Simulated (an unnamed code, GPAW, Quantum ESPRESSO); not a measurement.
# NiPt3: 3 runs at one level of theory

```
Pt Ni
1.0
     3.85504    0.00000    0.00000
     0.00000    3.85504    0.00000
     0.00000    0.00000    3.85504
Pt Ni
3 1
Direct
  0.50000 0.50000 0.00000
  0.50000 0.00000 0.50000
  0.00000 0.50000 0.50000
  0.00000 0.00000 0.00000
```

The cell comes from a database or a generator and needn't be the stable form of this composition.

Alike in all runs: task band structure; functional PBEsol; k mesh 7 × 7 × 7; occupations fermi-dirac, width 0.05 eV; collinear spin, ferromagnetic start; no spin-orbit coupling. Pressure is positive in compression and, in plane waves, holds the error of the finite cutoff.

```csv
program and potentials,plane-wave cutoff (eV),notes,pressure (GPa),net moment per atom (μB)
"GPAW, PAW data sets generated for this functional",600,16 valence electrons an atom on average; this data set often lies off other programs,-5.89,0.23
"Quantum ESPRESSO, GBRV 1.5 PBEsol",612,16.5 valence electrons an atom on average,-7.06,0.24
"unnamed code, all-electron LAPW, scalar-relativistic",-,-,-6.24,0.22
```

The pressure spans -7.06 (Quantum ESPRESSO, GBRV 1.5 PBEsol) to -5.89 GPa (GPAW, PAW data sets generated for this functional), with all-electron results at -6.24. The net moment per atom spans 0.22 (unnamed code, all-electron LAPW, scalar-relativistic) to 0.24 μB (Quantum ESPRESSO, GBRV 1.5 PBEsol), with all-electron results at 0.22. The state is the one that the start led to, which needn't be the lowest.

Differences between rows come from potentials, basis sets and numerical settings, since the functional is the same but for its coding. Runs on potential files found faulty are left out.

Wall times with 4 atoms in the input: PBEsol band structure in the unnamed code, 36 s on 4 threads of Arm Neoverse V2. The hosts were shared with other jobs. The unnamed code was a development build. Quantum ESPRESSO was version 7.5.
